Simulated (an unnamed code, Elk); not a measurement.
## BeS: near-edge spectrum at the S L2,3 edge

```
Be S
1.0
     0.00000    2.42500    2.42500
     2.42500    0.00000    2.42500
     2.42500    2.42500    0.00000
Be S
1 1
Cartesian
  0.0000 0.0000 0.0000
  3.6375 3.6375 3.6375
```

Atom numbers follow the list: Be1, S2.

The cell is COD entry 9008836, as deposited and not checked against the literature; nothing was relaxed. It is an old determination, and later ones may differ.

Computed with Elk 11.2.3 with local patches, DFT, PBE, all-electron APW+lo, Dirac cores, scalar-relativistic bands with second-variational spin-orbit coupling.

Settings: a Γ-centred 9×9×9 k mesh, Fermi–Dirac smearing of 0.272 eV, R·Kmax = 8 on the mean sphere radius, lmax = 10, no spin polarisation; Elk's stock basis has no local orbital for empty d or f shells, so empty levels can lie too high; the unnamed code's LAPW agrees with Elk's plain run of this crystal within 0.15 eV in the gap (where the two part, Elk's levels and gaps are left out); second-variational spin–orbit splittings of p shells run somewhat low.

The S 2p shell is put among the bands by a local orbital, and Im ε is summed over dipole transitions between independent particles: no core hole and no many-body shifts, Lorentzian width 0.27 eV, then smoothed by a Gaussian of σ = 0.45 eV. The mean is that of the xx, yy and zz components. Energies count from the threshold (the core level to the lowest empty state), 152 eV on the Kohn–Sham scale; measured edges lie higher. Transitions from the deeper spin–orbit partner start 1.3 eV higher, and overlap the range shown. Heights depend on the basis. Peak positions grow less certain, by 1 to 2 eV, past some 12 eV over an onset, and fine ripples come from the finite k mesh.

Intensity scaled to 100 at the maximum of the mean:

```tsv
E − threshold (eV)	mean
-1.4	3
-0.9	4
-0.3	7
0.3	13
0.9	22
1.5	38
2.1	62
2.7	83
3.3	96
3.9	99
4.5	91
5.1	87
5.7	76
6.3	62
6.9	60
7.5	59
8.1	56
8.6	54
9.2	56
9.8	53
10.4	51
11.0	52
11.6	56
12.2	60
12.8	63
13.4	64
14.0	61
14.6	56
15.2	48
15.8	45
16.4	42
17.0	42
17.5	46
```

Q: List the distinct peaks of the mean spectrum (prominence of 5 units or more within this range), on the full energy grid.

A: 3.7 eV (100), 13.2 eV (64).

Wall times with 2 atoms in the input: unnamed code, 6 s on one thread of Intel Xeon 6975P-C (Granite Rapids). Each time covers all that its run computed. Some hosts were shared, so the times are rough. The unnamed code was a development build.
